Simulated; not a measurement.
# KMgH3: the cell at several levels of theory

One table from this session's results is given with a row withheld; the runs are named, their logs left out.

Code: an electronic-structure code. PAW datasets, plane waves, zero pressure. Spin-unpolarised throughout; all numbers are computed.

**The structure to begin with**

Space group Pm-3m (No. 221), cubic; conventional cell a = 4.025 Å, 13.04 Å³ an atom. Near K stand 12 H at 2.85 Å; near Mg stand 6 H at 2.01 Å; near H stand 2 Mg at 2.01 Å and 4 K at 2.85 Å.

Structure file:

```cif
data_structure
_symmetry_space_group_name_H-M 'P 1'
_symmetry_Int_Tables_number 1
_cell_length_a 4.0250
_cell_length_b 4.0250
_cell_length_c 4.0250
_cell_angle_alpha 90.000
_cell_angle_beta 90.000
_cell_angle_gamma 90.000
_cell_volume 65.21
loop_
_atom_site_label
_atom_site_type_symbol
_atom_site_fract_x
_atom_site_fract_y
_atom_site_fract_z
_atom_site_occupancy
K1 K 0.00000 0.00000 0.00000 1
Mg1 Mg 0.50000 0.50000 0.50000 1
H1 H 0.00000 0.50000 0.50000 1
H2 H 0.50000 0.00000 0.50000 1
H3 H 0.50000 0.50000 0.00000 1
```

The first run:

File input.yaml:

```yaml
crystal:
  lattice:
    - [4.025, 0.0, 0.0]
    - [0.0, 4.025, 0.0]
    - [0.0, 0.0, 4.025]
  atoms:
    - { symbol: K, position: [0.0, 0.0, 0.0] }
    - { symbol: Mg, position: [0.5, 0.5, 0.5] }
    - { symbol: H, position: [0.0, 0.5, 0.5] }
    - { symbol: H, position: [0.5, 0.0, 0.5] }
    - { symbol: H, position: [0.5, 0.5, 0.0] }
kpoints:
  mp_grid: { grid: [6, 6, 6] }
hamiltonian:
  xc: pbe
scf:
  occupations: { method: fermi_dirac, width: 0.02 }
relax:
  f_tol: 0.005
  cell: {}
```

On the command line:

```
$ dft run input.yaml --threads 2 --pin off --max-ram 20275MiB --backend cpu --events-out ev --progress --plain --runs-dir out
```

Steps of the session up to this table: Relaxation with PBE; Relaxation with r2SCAN; Relaxation with PBEsol; LDA: cell and atoms.

One table of the session follows, with a row left open; its other results are not shown here.

| level | a (Å) | volume (Å³/atom) |
| --- | --- | --- |
| PBE | 4.025 | 13.042 |
| r2SCAN | ? | ? |
| PBEsol | 3.975 | 12.566 |
| LDA | 3.913 | 11.980 |

**Question.** Estimate the row for r2SCAN.

As computed: a (Å): 3.992; volume (Å³/atom): 12.723. In the column «a (Å)» it lies between PBEsol (3.975) and PBE (4.025).

In words: From the start to the first minimum the volume moved by +0.0 %. The volume runs from LDA (least) to PBE (most), a spread of 8.9 %, or 2.9 % in length if all axes shared it alike.

Wall time of the runs with 5 atoms in the input: PBE relaxation, 1.2 s; PBEsol relaxation, 1.7 s; LDA relaxation, 3 s; r2SCAN relaxation, 4.3 s. They ran on 2 threads of AMD EPYC 7R13 (Zen 3). This isn't a like-for-like benchmark. The hosts were shared, so the times are rough. The program was a development build.
